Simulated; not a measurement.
The calculation used an electronic-structure code, DFT PBE, scalar-relativistic, plane waves, PAW. All cells share a 420 eV cutoff and Γ-centred k meshes spaced at most about 0.3 Å⁻¹ (about 0.25 or finer for metals, 2π included). No spin polarisation.

Temperature and zero-point effects are left out.

Question: Which of these relaxed structures of Ta3Sn is the lowest in energy?
A. Space group Pm-3m (No. 221), cubic, a = 4.226 Å. Ta is surrounded by 4 Sn at 2.99 Å and 8 Ta at 2.99 Å; Sn is surrounded by 12 Ta at 2.99 Å.
B. Space group Fm-3m (No. 225), cubic, a = 6.710 Å. Ta on a site of symmetry m-3m has 8 Ta at 2.91 Å and 6 Sn at 3.36 Å; around Ta on a site of symmetry -43m lie 4 Sn at 2.91 Å, 4 Ta at 2.91 Å and 6 Ta at 3.36 Å; Sn has 8 Ta at 2.91 Å and 6 Ta at 3.36 Å.
C. Space group R3m (No. 160), trigonal, a = 9.395 Å, c = 2.985 Å. Ta has 3 Sn at 2.88–3.03 Å, 6 Ta at 2.90–2.98 Å, 4 Ta at 3.37 Å and 1 Sn at 3.73 Å; around Sn lie 9 Ta at 2.88–3.03 Å, 2 Sn at 2.98 Å and 3 Ta at 3.73 Å.

Answer: A. The next of these, C, lies 30 meV/atom higher. Forms: A Cu3Au (L1_2) type, Pm-3m; C R3m; B BiF3 (D0_3) type, Fm-3m. Counting all near atoms (those within 1.25 times the shortest distance at each site; a plus sign parts nearer from farther groups): A has Ta 12, Sn 12; C has Ta 9+4, Sn 11; B has Ta 8+6, Sn 8+6. Origin: A and B, invented; C, invented, then shaken at random and relaxed again. The lowest form computed isn't among them: it has the A15 type, space group Pm-3n (No. 223), 18.8 Å³/atom, is reached from a cell as deposited in COD and lies 74 meV/atom below the best shown. Even the lowest of the cells shown lies +0.04 eV/atom against the elements.

The k mesh leaves some 4 meV/atom of noise in the energy of each metallic cell. Spin–orbit coupling, which can matter for Ta, is left out. Cells relaxed within their symmetry can be saddle points. Some types were kept out of the candidates beforehand, so the set may lack a known form.
